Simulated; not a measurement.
Relaxation: Ag$_{3}$Sb

Input:

```yaml
crystal:
  lattice:
    - [3.048719, 0.0, 0.0]
    - [0.0, 4.893357, 0.0]
    - [0.0, 0.0, 5.284582]
  atoms:
    - { symbol: Sb, position: [0.0, 0.0, 0.97512] }
    - { symbol: Ag, position: [0.5, 0.0, 0.5] }
    - { symbol: Ag, position: [0.0, 0.5, 0.64808] }
    - { symbol: Ag, position: [0.5, 0.5, 0.16016] }
  symmetry: { tolerance: 0.0003 }
kpoints:
  mp_grid: { grid: [9, 6, 5], shift: [0, 0, 0] }
magnetization:
  spin_polarized: false
scf:
  occupations: { method: fermi_dirac }
  lower_state_search: "off"
hamiltonian:
  pseudopotentials: { kind: paw }
  xc: pbe
basis:
  ecutwfc: 420
  fft_grid_basis: typed
relax:
  max_steps: 40
  cell: { p_target: 20.0 }
output:
  forces: true
  stress: true
  eigenvalues: true
  bader: true
  populations: true
  elf: true
  write_potential: true
  volumetric_format: npy
  dos:
    e_range: [-12, 8]
    de: 0.05
    projected: { site_lists: { Ag: [Ag], Sb: [Sb] } }
checkpoint:
  read: saved_state
```

Run with:

```bash
dft run input.yaml --threads 2 --pin off --max-ram 2560MiB --backend cpu --events-out ev --progress --plain --runs-dir out
```

Origin of the cell: a database entry, scaled a little.

The smearing width isn't typed, so it takes its default of 0.1 eV.

The saved state is a converged single point of the same cell.

Steps («new basis» is an SCF on plane waves selected anew at the same cell):

| step | ΔH (meV/atom) | max force component (eV/Å) | P (GPa) | volume (Å³) | SCF iterations | step was |
| --- | --- | --- | --- | --- | --- | --- |
| 1 | 0.0 | 0.364 | 1.90 | 78.84 | 7 | accepted |
| 2 | -181.5 | 0.245 | 19.92 | 68.12 | 7 | accepted |
| 3 | -183.7 | 0.066 | 20.26 | 67.95 | 5 | accepted |
| 4 | -184.4 | 0.018 | 19.93 | 68.06 | 5 | accepted |
| 5 | -184.5 | 0.015 | 20.03 | 68.02 | 5 | accepted |
| 6 | -184.6 | 0.002 | 20.01 | 68.03 | 6 | accepted |
| 7 | -183.4 | 0.002 | 20.01 | 68.03 | 7 | new basis |

Before:

Space group Pmm2 (No. 25); the run's cell has a = 3.049 Å, b = 4.893 Å, c = 5.285 Å, α = 90.00°, β = 90.00°, γ = 90.00°. Shortest distances: Ag–Sb 2.94 Å, Ag–Ag 2.99 Å, Sb–Sb 3.05 Å.

After:

Space group Pmm2 (No. 25); the run's cell has a = 2.977 Å, b = 4.614 Å, c = 4.953 Å, α = 90.00°, β = 90.00°, γ = 90.00°. Shortest distances: Ag–Ag 2.82 Å, Ag–Sb 2.85 Å, Sb–Sb 2.98 Å.

```
CELL_PARAMETERS angstrom
2.97656 0.00000 0.00000
0.00000 4.61406 0.00000
0.00000 0.00000 4.95314
ATOMIC_POSITIONS crystal
Sb 0.00000 0.00000 0.98517
Ag 0.50000 0.00000 0.48929
Ag 0.00000 0.50000 0.64749
Ag 0.50000 0.50000 0.16140
```

```
Enthalpy lowered by     : 183.4 meV/atom
Volume change           : -13.71 %
Final pressure          : 20.01 GPa
Relaxation steps listed : 7
Gap on the mesh         : none (metal)
```

Caveats: no spin-orbit coupling, though heavy elements are present; the relaxation held the start's symmetry, so the end may be a saddle point.

The run took 150 s of wall time on 2 CPU thread(s) of a shared host, from a saved density.
